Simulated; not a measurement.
## TiNi under changes of volume

One of the cells (13.574 Å³/atom); the others are scaled copies at fixed shape and fractional positions:

```
Ni Ti
1.0
     2.79989    0.00000    0.00000
    -0.00131    4.17109    0.00000
    -0.45186   -0.00906    4.64906
Ni Ti
2 2
Direct
  0.02096 0.24946 0.17805
  0.97904 0.75054 0.82195
  0.56461 0.74955 0.28832
  0.43539 0.25045 0.71168
```

The cell is a database's computed one.

```yaml
Program: an electronic-structure code
Functional: r2SCAN
Potentials_or_basis: built-in PAW
Cutoff: "500 eV (not typed: the program's choice for these potentials)"
k_mesh: 10 × 7 × 6
Occupations: fermi-dirac, width 0.05 eV
Spin: collinear spin, ferromagnetic start
Starting_moments: "[1.0, 1.0, 1.0, 1.0] μB"
```

| volume (Å³/atom) | energy over the lowest point (meV/atom) | pressure (GPa) | largest force (eV/Å) |
| --- | --- | --- | --- |
| 12.759 | 11.39 | 7.4 | 0.155 |
| 13.031 | 2.37 | 3.3 | 0.191 |
| 13.302 | 0.00 | -0.4 | 0.255 |
| 13.574 | 3.61 | -3.7 | 0.312 |
| 13.845 | 12.58 | -6.8 | 0.365 |
| 14.117 | 26.40 | -9.5 | 0.412 |
| 14.388 | ? | ? | ? |

Task: What does the run at 14.388 Å³/atom give?

Result: Energy over the lowest point 44.56 meV/atom; pressure -11.9 GPa; largest force 0.455 eV/Å.

Worked out: A Birch-Murnaghan fit of order 3 (a polynomial in V^(-2/3)) to the other rows has its minimum at 13.27 Å³/atom with B0 = V·E''(V) = 174 GPa and B' = 4.2 at fixed shape and positions, which overstates the stiffness. It gives 44.52 meV/atom at 14.388 Å³/atom, against the run's 44.56, and -dE/dV = -11.9 GPa, against -11.9.

Energies are extrapolated to zero smearing.

Caveats: the magnetic or orbital state may not be the lowest; the PAW data sets come from PBE, with cores solved anew for the run's functional, which leaves a small shift of forces and pressure; the starting moments weren't kept.

Time and hardware: 7 timed runs behind this (r2SCAN single point; inputs of 4 atoms) needed 2.2 to 2.5 min of wall time each (median 2.3 min), on 2 threads of Arm Neoverse V2. Launch command: `dft run input.yaml --threads 2 --pin off --max-ram 5632MiB --backend cpu --events-out ev --progress --plain --runs-dir out`. The hosts were shared, and the program was a development build.
